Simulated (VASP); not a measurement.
**SnPt under changes of volume**

One of the cells (19.681 Å³/atom); the others are scaled copies at fixed shape and fractional positions:

```
Pt Sn
1.0
     4.09740    0.00000    0.00000
    -2.04870    3.54846    0.00000
     0.00000    0.00000    5.41442
Pt Sn
2 2
Direct
  0.00000 0.00000 0.50000
  0.00000 0.00000 0.00000
  0.66667 0.33333 0.75000
  0.33333 0.66667 0.25000
```

```yaml
Program: VASP 6.6.1
Functional: LDA
Potentials_or_basis: VASP PAW LDA potentials, release 64 (Pt, Sn_d)
Cutoff: 520 eV
k_mesh: 8 × 8 × 4
Occupations: fermi-dirac, width 0.05 eV
Spin: no spin polarisation
```

| volume (Å³/atom) | energy over the lowest point (meV/atom) | pressure (GPa) |
| --- | --- | --- |
| 18.893 | 17.14 | 7.1 |
| 19.287 | 4.18 | 3.3 |
| 19.681 | 0.00 | -0.1 |
| 20.074 | ? | ? |
| 20.468 | 14.06 | -5.7 |

Question: What does the run at 20.074 Å³/atom give?

Answer: Energy over the lowest point 3.59 meV/atom; pressure -3.0 GPa.

Worked out: A Birch-Murnaghan fit of order 2 (a polynomial in V^(-2/3)) to the other rows has its minimum at 19.69 Å³/atom with B0 = V·E''(V) = 158 GPa at fixed shape and positions, which overstates the stiffness. It gives 3.48 meV/atom at 20.074 Å³/atom, against the run's 3.59, and -dE/dV = -2.9 GPa, against -3.0.

Energies are extrapolated to zero smearing.

Run times: 5 timed runs behind this (LDA equation of state; inputs of 4 atoms) took 32 to 36 s of wall time each (median 34 s), on 2 MPI ranks of AMD EPYC 7R13 (Zen 3). Launch command: `mpirun -np 2 vasp_std > vasp.out`. The hosts were shared with other jobs.
